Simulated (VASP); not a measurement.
# BP (P6_3mc) in VASP: further runs

One crystal, BP, is run at these levels: revPBE+D3(BJ), revPBE+D4, revPBE+dDsC, PBE; tasks: relaxation of cell and atoms, single point.

Program: VASP 6.6.1. These are calculated values, not measurements. Logs are shortened: lines on timing, memory, paths and dates and some standing lists are left out, and cuts for length are marked.

### Step 1. The crystal as given

It takes space group P6_3mc (No. 186, hexagonal). Conventional cell: a = 3.188 Å, b = 3.188 Å, c = 5.290 Å, α = 90.00°, β = 90.00°, γ = 120.00°. P (site symmetry 3m) is surrounded by 4 B at 1.96 to 1.98 Å. Around B (site symmetry 3m) lie 4 P at 1.96 to 1.98 Å.

Measurements of this composition are mostly on another form, of space group No. 216.

### Step 2. Relaxation of cell and atoms, revPBE+D3(BJ)

Input file INCAR:

```
SYSTEM = BP
ALGO     = Normal         ! electronic algorithm
EDIFF    = 1E-6           ! SCF threshold, eV
EDIFFG   = -0.005         ! ionic threshold
ENCUT    = 600            ! plane-wave cutoff, eV
GGA      = RE             ! functional
IBRION   = 2              ! ionic algorithm
ISIF     = 3              ! what is computed and relaxed
ISMEAR   = -1             ! smearing method
IVDW     = 12             ! dispersion correction
LASPH    = .True.         ! aspherical terms in the spheres
LCHARG   = .False.        ! write CHGCAR
LREAL    = .False.        ! projectors in reciprocal space
LWAVE    = .False.        ! write WAVECAR
NELM     = 80             ! most SCF steps
NSW      = 40             ! ionic steps
PREC     = Accurate       ! precision mode
SIGMA    = 0.05           ! smearing width, eV
```

Input file KPOINTS:

```
k-points
0
Gamma
  7 7 4
  0 0 0
```

Input file POSCAR:

```
BP
1.0
    3.1883156361      0.0000000000      0.0000000000
   -1.5941578181      2.7611623362      0.0000000000
    0.0000000000      0.0000000000      5.2900735300
P B
2 2
Direct
    0.3333333333      0.6666666667      0.3745926600
    0.6666666667      0.3333333333      0.8745926600
    0.3333333333      0.6666666667      0.0004073400
    0.6666666667      0.3333333333      0.5004073400
```

Potentials or basis: VASP PAW PBE potentials, release 64 (P, B).

The run is started by

```sh
> cat potpaw_PBE.64/P/POTCAR potpaw_PBE.64/B/POTCAR > POTCAR
> mpirun -np 1 vasp_std > vasp.out
```

OUTCAR:

```text
SYSTEM = BP
   EDIFF = 1E-6
   EDIFFG = -0.005
   ENCUT = 600
   GGA = RE
   IBRION = 2
   ISIF = 3
   ISMEAR = -1
   IVDW = 12
   LASPH = .True.
   LREAL = .False.
   NELM = 80
   NSW = 40
   PREC = Accurate
 IVDW          = 12

 ion  position               nearest neighbor table
   1  0.333  0.667  0.375-   4 1.96   4 1.96   4 1.96   3 1.98
   2  0.667  0.333  0.875-   3 1.96   3 1.96   3 1.96   4 1.98
   3  0.333  0.667  0.000-   2 1.96   2 1.96   2 1.96   1 1.98
   4  0.667  0.333  0.500-   1 1.96   1 1.96   1 1.96   2 1.98

  LATTYP: Found a hexagonal cell.
 ALAT       =     3.1883156361
 C/A-ratio  =     1.6592063440

  Lattice vectors:

 A1 = (   3.1883156361,   0.0000000000,   0.0000000000)
 A2 = (  -1.5941578181,   2.7611623362,   0.0000000000)
 A3 = (   0.0000000000,   0.0000000000,   5.2900735300)

Analysis of symmetry for initial positions (statically):
=====================================================================
 Subroutine PRICEL returns:
 Original cell was already a primitive cell.

 Routine SETGRP: Setting up the symmetry group for a
 hexagonal supercell.

 Subroutine GETGRP returns: Found 12 space group operations
 (whereof  6 operations were pure point group operations)
 out of a pool of 24 trial point group operations.

The static configuration has the point symmetry C_3v.
 The point group associated with its full space group is C_6v.

Analysis of symmetry for dynamics (positions and initial velocities):
=====================================================================
 Subroutine PRICEL returns:
 Original cell was already a primitive cell.

 Routine SETGRP: Setting up the symmetry group for a
 hexagonal supercell.

 Subroutine GETGRP returns: Found 12 space group operations
 (whereof  6 operations were pure point group operations)
 out of a pool of 24 trial point group operations.

The dynamic configuration has the point symmetry C_3v.
 The point group associated with its full space group is C_6v.

 Subroutine INISYM returns: Found 12 space group operations
 (whereof  6 operations are pure point group operations),
 and found     1 'primitive' translations

----------------------------------------------------------------------------------------

                                     Primitive cell

  volume of cell :      46.5709

  direct lattice vectors                    reciprocal lattice vectors
     3.188315636  0.000000000  0.000000000     0.313645233  0.181083160  0.000000000
    -1.594157818  2.761162336  0.000000000     0.000000000  0.362166319  0.000000000
     0.000000000  0.000000000  5.290073530     0.000000000  0.000000000  0.189033289

  length of vectors
     3.188315636  3.188315636  5.290073530     0.362166319  0.362166319  0.189033289

  position of ions in fractional coordinates (direct lattice)
     0.333333333  0.666666667  0.374592660
     0.666666667  0.333333333  0.874592660
     0.333333333  0.666666667  0.000407340
     0.666666667  0.333333333  0.500407340

  ion indices of the primitive-cell ions
   primitive index   ion index
                 1           1
                 2           2
                 3           3
                 4           4

----------------------------------------------------------------------------------------

 KPOINTS: k-points

Automatic generation of k-mesh.
 Grid dimensions read from file:
 generate k-points for:    7    7    4

 Generating k-lattice:

  Cartesian coordinates                     Fractional coordinates (reciprocal lattice)
     0.044806462  0.025869023  0.000000000     0.142857143  0.000000000  0.000000000
     0.000000000  0.051738046  0.000000000     0.000000000  0.142857143  0.000000000
     0.000000000  0.000000000  0.047258322     0.000000000  0.000000000  0.250000000

  Length of vectors
     0.051738046  0.051738046  0.047258322

  Shift w.r.t. Gamma in fractional coordinates (k-lattice)
     0.000000000  0.000000000  0.000000000

 Subroutine IBZKPT returns following result:
 ===========================================

 Found     24 irreducible k-points:

[... 45 lines left out ...]

------------------------ aborting loop because EDIFF is reached ----------------------------------------

 Edisp (eV)   -2.61050

 E8    (eV) :    -1.6946

  FORCE on cell =-STRESS in cart. coord.  units (eV):
  Direction    XX          YY          ZZ          XY          YZ          ZX
  --------------------------------------------------------------------------------------
  -------------------------------------------------------------------------------------
  Total      -1.61175    -1.61175    -1.71507     0.00000     0.00000     0.00000
  in kB     -55.44878   -55.44878   -59.00331     0.00000     0.00000     0.00000
  external pressure =      -56.63 kB  Pullay stress =        0.00 kB

 VOLUME and BASIS-vectors are now :
 -----------------------------------------------------------------------------
  energy-cutoff  :      600.00
  volume of cell :       46.57
      direct lattice vectors                 reciprocal lattice vectors
     3.188315636  0.000000000  0.000000000     0.313645233  0.181083160  0.000000000
    -1.594157818  2.761162336  0.000000000     0.000000000  0.362166319  0.000000000
     0.000000000  0.000000000  5.290073530     0.000000000  0.000000000  0.189033289
[... 169 lines left out ...]
 POSITION                                       TOTAL-FORCE (eV/Angst)
 -----------------------------------------------------------------------------------
     -0.00000      1.82017      1.95809        -0.000000     -0.000000      0.005687
      1.57632      0.91009      4.57272        -0.000000     -0.000000      0.005687
     -0.00000      1.82017      0.00289         0.000000      0.000000     -0.005687
      1.57632      0.91009      2.61752         0.000000      0.000000     -0.005687
 -----------------------------------------------------------------------------------
    total drift:                               -0.000000     -0.000000      0.000131

  FREE ENERGIE OF THE ION-ELECTRON SYSTEM (eV)
  ---------------------------------------------------
  free  energy   TOTEN  =       -27.3531809114 eV

  energy  without entropy=      -27.3531804359  energy(sigma->0) =      -27.35318067

--------------------------------------- Ionic step        6  -------------------------------------------

 number of electron      16.0000000 magnetization

 Free energy of the ion-electron system (eV)
  ---------------------------------------------------
  ext. energy  EPLUGINS =         0.00000000
  ---------------------------------------------------
  free energy    TOTEN  =       -24.65013289 eV

  energy without entropy =      -24.65013242  energy(sigma->0) =      -24.65013265

 E-fermi :   8.8337     XC(G=0): -11.0182

 val. band max:        8.2875553569   @ k =   0.0000   0.0000   0.0000
 cond. band min:       9.4564990802   @ k =   0.2857   0.2857   0.0000
 fundamental gap:      1.1689437232
 Fermi energy:         8.8336821032

 k-point     1 :       0.0000    0.0000    0.0000
  band No.  band energies     occupation
      1      -7.8786      2.00000
      2      -4.5030      2.00000
      3      -1.3861      2.00000
      4       6.0881      2.00000
      5       6.0881      2.00000
      6       7.8069      2.00000
      7       8.2876      1.99996
      8       8.2876      1.99996
      9      11.0180      0.00000
     10      11.0180      0.00000
     11      11.5276      0.00000
     12      11.6611      0.00000

 k-point     2 :       0.1429    0.0000    0.0000
  band No.  band energies     occupation
      1      -7.5391      2.00000
      2      -4.1874      2.00000
      3      -1.0967      2.00000
      4       4.2352      2.00000
      5       5.4331      2.00000
      6       6.7321      2.00000
      7       7.2955      2.00000
      8       7.7095      2.00000
      9      10.6931      0.00000
     10      11.9044      0.00000
     11      11.9436      0.00000
     12      13.2513      0.00000
[... 354 lines left out ...]
 POSITION                                       TOTAL-FORCE (eV/Angst)
 -----------------------------------------------------------------------------------
     -0.00000      1.82005      1.95786        -0.000000     -0.000000      0.000282
      1.57621      0.91003      4.57199        -0.000000     -0.000000      0.000282
     -0.00000      1.82005      0.00273         0.000000      0.000000     -0.000282
      1.57621      0.91003      2.61685         0.000000      0.000000     -0.000282
 -----------------------------------------------------------------------------------
    total drift:                               -0.000000     -0.000000     -0.000244

  FREE ENERGIE OF THE ION-ELECTRON SYSTEM (eV)
  ---------------------------------------------------
  free  energy   TOTEN  =       -27.3531856828 eV

  energy  without entropy=      -27.3531852108  energy(sigma->0) =      -27.35318545

 reached required accuracy - stopping structural energy minimisation
```

Run time: 29 s. Hardware: 1 thread of AMD EPYC 9R45 (Zen 5), shared host; peak memory 0.16 GiB.

What came out:

```yaml
Free_energy: -27.3532 eV
Relaxed_volume: 11.25 Å³/atom
Relaxed_cell: a = 3.152 Å, b = 3.152 Å, c = 5.228 Å, α = 90.00°, β = 90.00°, γ = 120.00°
Space_group_after_relaxing_to_0.05_Å: P6_3mc (No. 186)
Energy_gained_by_relaxing: 7.2 meV/atom
Ionic_steps: 6
Pressure_after_relaxing: 0.0 GPa
Band_gap_on_the_k_mesh: 1.17 eV, indirect (least direct gap 2.73 eV)
Dispersion_energy_per_atom: -0.676 eV
```

Step by step:
| step | energy change (eV) | largest force (eV/Å) | pressure (GPa) | volume (Å³) |
| --- | --- | --- | --- | --- |
| 1 | 0.0000 | 0.0083 | -5.66 | 46.57 |
| 2 | -0.0123 | 0.0125 | 4.74 | 43.85 |
| 3 | -0.0288 | 0.0119 | 0.00 | 44.99 |
| 4 | -0.0287 | 0.0119 | 0.12 | 44.96 |
| 5 | -0.0288 | 0.0057 | -0.07 | 45.01 |
| 6 | -0.0288 | 0.0003 | -0.02 | 45.00 |

Final structure:
```
P B
1.0
     3.15243    0.00000    0.00000
    -1.57621    2.73008    0.00000
     0.00000    0.00000    5.22824
P B
2 2
Direct
  0.33333 0.66667 0.37448
  0.66667 0.33333 0.87448
  0.33333 0.66667 0.00052
  0.66667 0.33333 0.50052
```

Levels at points of the mesh, in eV from the valence-band top:
```tsv
k point	band 5	band 6	band 7	band 8	band 9	band 10	band 11	band 12
(0.00, 0.00, 0.00)	-2.20	-0.48	0.00	0.00	2.73	2.73	3.24	3.37
(0.00, 0.00, 0.50)	-1.34	-1.34	-1.34	-1.34	3.83	3.83	4.17	4.17
```

Caveat: the PAW data sets were made with another functional, which shifts forces and pressure a little; an odd mesh through Γ misses points on the zone boundary, where band edges often lie.

### Step 3. Relaxation of cell and atoms, revPBE+D4

Changes to INCAR since step 2:

```diff
@@ -9,3 +9,3 @@
 ISMEAR   = -1             ! smearing method
-IVDW     = 12             ! dispersion correction
+IVDW     = 13             ! dispersion correction
 LASPH    = .True.         ! aspherical terms in the spheres
```

KPOINTS is that of step 2.

POSCAR is that of step 2.

Potentials or basis: VASP PAW PBE potentials, release 64 (P, B).

The run is started by

```sh
> cat potpaw_PBE.64/P/POTCAR potpaw_PBE.64/B/POTCAR > POTCAR
> mpirun -np 1 vasp_std > vasp.out
```

Run time: 33 s. Hardware: 1 thread of AMD EPYC 9R45 (Zen 5), shared host; peak memory 0.15 GiB.

The run converged. Its results:

```
Free energy                            : -27.6155 eV
Relaxed volume                         : 11.14 Å³/atom
Relaxed cell                           : a = 3.142 Å, b = 3.142 Å, c = 5.213 Å, α = 90.00°, β = 90.00°, γ = 120.00°
Space group after relaxing (to 0.05 Å) : P6_3mc (No. 186)
Energy gained by relaxing              : 11.7 meV/atom
Ionic steps                            : 6
Pressure after relaxing                : 0.0 GPa
Band gap on the k mesh                 : 1.12 eV, indirect (least direct gap 2.73 eV)
Dispersion energy per atom             : -0.748 eV
```

Forces on the atoms (eV/Å):
```
P    0.000  0.000  0.003
P    0.000  0.000  0.003
B    0.000  0.000 -0.003
B    0.000  0.000 -0.003
```

Stress tensor (GPa, compression positive):
```
-0.07  0.00  0.00
 0.00 -0.07  0.00
 0.00  0.00  0.01
```

Step by step:
| step | energy change (eV) | largest force (eV/Å) | pressure (GPa) | volume (Å³) |
| --- | --- | --- | --- | --- |
| 1 | 0.0000 | 0.0141 | -7.18 | 46.57 |
| 2 | -0.0202 | 0.0202 | 6.17 | 43.14 |
| 3 | -0.0467 | 0.0192 | -0.01 | 44.57 |
| 4 | -0.0467 | 0.0193 | 0.14 | 44.53 |
| 5 | -0.0468 | 0.0096 | -0.09 | 44.59 |
| 6 | -0.0468 | 0.0028 | -0.04 | 44.57 |

Final structure:
```
CELL_PARAMETERS angstrom
3.14214 0.00000 0.00000
-1.57107 2.72118 0.00000
0.00000 0.00000 5.21313
ATOMIC_POSITIONS crystal
P 0.33333 0.66667 0.37439
P 0.66667 0.33333 0.87439
B 0.33333 0.66667 0.00061
B 0.66667 0.33333 0.50061
```

Levels at points of the mesh, in eV from the valence-band top:
| k point | band 4 | band 5 | band 6 | band 7 | band 8 | band 9 | band 10 | band 11 | band 12 |
| --- | --- | --- | --- | --- | --- | --- | --- | --- | --- |
| (0.00, 0.00, 0.00) | -2.22 | -2.22 | -0.50 | 0.00 | 0.00 | 2.73 | 2.73 | 3.25 | 3.42 |
| (0.00, 0.00, 0.50) | -5.45 | -1.35 | -1.35 | -1.35 | -1.35 | 3.86 | 3.86 | 4.18 | 4.18 |

Caveat: the PAW data sets were made with another functional, which shifts forces and pressure a little; an odd mesh through Γ misses points on the zone boundary, where band edges often lie.

### Step 4. Relaxation of cell and atoms, revPBE+dDsC

Changes to INCAR since step 3:

```diff
@@ -9,3 +9,3 @@
 ISMEAR   = -1             ! smearing method
-IVDW     = 13             ! dispersion correction
+IVDW     = 4              ! dispersion correction
 LASPH    = .True.         ! aspherical terms in the spheres
```

KPOINTS is that of step 3.

POSCAR is that of step 3.

The run is started by

```sh
> cat potpaw_PBE.64/P/POTCAR potpaw_PBE.64/B/POTCAR > POTCAR
> mpirun -np 1 vasp_std > vasp.out
```

It took 46 s on 1 thread of AMD EPYC 9R45 (Zen 5), shared host; peak memory 0.15 GiB.

It converged, with:

- Free energy: -26.2778 eV
- Relaxed volume: 11.38 Å³/atom
- Relaxed cell: a = 3.163 Å, b = 3.163 Å, c = 5.251 Å, α = 90.00°, β = 90.00°, γ = 120.00°
- Space group after relaxing (to 0.05 Å): P6_3mc (No. 186)
- Energy gained by relaxing: -6.6 meV/atom
- Ionic steps: 6
- Pressure after relaxing: 0.0 GPa
- Band gap on the k mesh: 1.24 eV, indirect (least direct gap 2.76 eV)
- Hirshfeld charges: P +0.15; B -0.15 e
- Dispersion energy per atom: -0.400 eV

Step by step:
```
step  energy change (eV)  largest force (eV/Å)  pressure (GPa)  volume (Å³)
   1              0.0000                0.0765           -3.92        46.57
   2              0.0679                0.1093            3.41        44.68
   3              0.0251                0.0199           -0.13        45.54
   4              0.0260                0.0222           -0.04        45.52
   5              0.0273                0.0232            0.04        45.50
   6              0.0266                0.0004            0.00        45.51
```

Final structure:
```yaml
crystal:
  lattice:
    - [3.16340, 0.00000, 0.00000]
    - [-1.58170, 2.73959, 0.00000]
    - [0.00000, 0.00000, 5.25120]
  atoms:
    - { symbol: P, position: [0.33333, 0.66667, 0.37489] }
    - { symbol: P, position: [0.66667, 0.33333, 0.87489] }
    - { symbol: B, position: [0.33333, 0.66667, 0.00011] }
    - { symbol: B, position: [0.66667, 0.33333, 0.50011] }
```

Levels at points of the mesh, in eV from the valence-band top:
| k point | band 6 | band 7 | band 8 | band 9 | band 10 | band 11 |
| --- | --- | --- | --- | --- | --- | --- |
| (0.00, 0.00, 0.00) | -0.42 | 0.00 | 0.00 | 2.76 | 2.76 | 3.20 |
| (0.00, 0.00, 0.50) | -1.31 | -1.31 | -1.31 | 3.80 | 3.80 | 4.18 |

Caveat: the PAW data sets were made with another functional, which shifts forces and pressure a little; an odd mesh through Γ misses points on the zone boundary, where band edges often lie.

### Step 5. Single point, PBE

Input file INCAR:

```
SYSTEM = BP
  PREC = Accurate
  ENCUT = 1400
  EDIFF = 1E-8
  ISMEAR = 0
  SIGMA = 0.02
  LREAL = .False.
  LASPH = .True.
  NELM = 100
  ALGO = Normal
  ISIF = 2
  LWAVE = .False.
  LCHARG = .False.
  GGA = PE
  NBANDS = 16
  ADDGRID = .False.
```

Input file KPOINTS:

```
Automatic mesh
0
Gamma
  8 8 5
  0 0 0
```

POSCAR is that of step 4.

Potentials or basis: VASP PAW PBE potentials, release 64 (P_h, B_h).

The run is started by

```sh
> cat potpaw_PBE.64/P_h/POTCAR potpaw_PBE.64/B_h/POTCAR > POTCAR
> mpirun -np 1 vasp_std > vasp.out
```

Wall time 2.1 min (1 thread of Intel Xeon Platinum 8375C at 2.90GHz (Ice Lake), shared host); peak memory 0.34 GiB.

The run converged. Its results:

| Item | Value |
| --- | --- |
| Free energy | -25.8163 eV |
| Pressure | 1.5 GPa |
| Band gap on the k mesh | 1.19 eV, indirect (least direct gap 2.75 eV) |

Stress tensor (GPa, compression positive):
```
1.64 0.00 0.00
0.00 1.64 0.00
0.00 0.00 1.33
```

Levels at points of the mesh, in eV from the valence-band top:
| k point | band 6 | band 7 | band 8 | band 9 | band 10 | band 11 |
| --- | --- | --- | --- | --- | --- | --- |
| (0.00, 0.00, 0.00) | -0.44 | 0.00 | 0.00 | 2.75 | 2.75 | 3.20 |
| (0.50, 0.00, 0.00) | -4.35 | -4.24 | -2.07 | 1.19 | 3.76 | 4.48 |

Caveat: an odd mesh through Γ misses points on the zone boundary, where band edges often lie.

### Step 6. The runs side by side

```tsv
task	level	potentials or basis	cell	k mesh	cutoff (eV)	smearing	gap on the mesh (eV)	pressure (GPa)	relaxed volume (Å³/atom)
relaxation of cell and atoms	revPBE+D3(BJ)	VASP PAW PBE potentials, release 64 (P, B)	relaxed	7 × 7 × 4	600	fermi-dirac 0.05 eV	1.17	0.0	11.25
relaxation of cell and atoms	revPBE+D4	VASP PAW PBE potentials, release 64 (P, B)	relaxed	7 × 7 × 4	600	fermi-dirac 0.05 eV	1.12	0.0	11.14
relaxation of cell and atoms	revPBE+dDsC	VASP PAW PBE potentials, release 64 (P, B)	relaxed	7 × 7 × 4	600	fermi-dirac 0.05 eV	1.24	0.0	11.38
single point	PBE	VASP PAW PBE potentials, release 64 (P_h, B_h)	as given	8 × 8 × 5	1400	gaussian 0.02 eV	1.19	1.5	-
```

Alike in all rows: no spin polarisation.

Caveats: an odd mesh through Γ misses points on the zone boundary, where band edges often lie; the PAW data sets were made with another functional, which shifts forces and pressure a little (some runs).

Absolute energies hang on the potentials; compare differences alone.
